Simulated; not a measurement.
# Step by step: ZrS, relaxation of cell and atoms

Theory: DFT, PBE, all-electron LAPW, scalar-relativistic.

Command: `dft run input.yaml --threads 1 --pin off --max-ram 2048MiB --backend cpu --events-out ev --progress --plain --runs-dir out` The run took 6 s on 1 thread of AMD EPYC 9R45 (Zen 5) (shared host).

```yaml
crystal:
  lattice:
    - [0.0, 2.625, 2.625]
    - [2.625, 0.0, 2.625]
    - [2.625, 2.625, 0.0]
  atoms:
    - { symbol: Zr, position: [0.0, 0.0, 0.0] }
    - { symbol: S, position: [0.5, 0.5, 0.5] }
kpoints:
  mp_grid: { grid: [8, 8, 8] }
scf:
  occupations: { method: fermi_dirac, width: 0.02 }
hamiltonian:
  xc: pbe
  pseudopotentials: { kind: all_electron, lapw: { basis_error: 0.001 } }
output:
  forces: true
  stress: true
relax:
  f_tol: 0.005
  max_steps: 80
  cell: {}
```

The cell comes from COD entry 9008781, which wasn't checked; take it as a given geometry. It differs from other determinations.

Each frame lists the cell vectors (Å), then Cartesian positions (Å); symmetry keeps all forces zero. Free energies count from the first step, -108792.5655 eV.

The walk took 4 evaluations in all; steps that aren't listed are left out.

Step 1: E = 0.0 meV, P = -1.74 GPa

```
cell 0.0000 2.6250 2.6250 2.6250 0.0000 2.6250 2.6250 2.6250 0.0000
Zr    0.0000    0.0000    0.0000
S     2.6250    2.6250    2.6250
```

Step 2: E = -1.7 meV, P = 1.08 GPa

```
cell 0.0000 2.6064 2.6064 2.6064 0.0000 2.6064 2.6064 2.6064 0.0000
Zr    0.0000    0.0000    0.0000
S     2.6064    2.6064    2.6064
```

Question: How does the relaxation end?

Answer: It converges, with a = 5.227 Å, b = 5.227 Å, c = 5.227 Å, α = 90.00°, β = 90.00°, γ = 90.00° (conventional cell, space group Fm-3m). The last solve (on a basis chosen afresh for the final cell, so its energy is not quite comparable) gives E = -2.6 meV, P = -0.02 GPa:
```
cell 0.0000 2.6135 2.6135 2.6135 0.0000 2.6135 2.6135 2.6135 0.0000
Zr    0.0000    0.0000    0.0000
S     2.6135    2.6135    2.6135
```
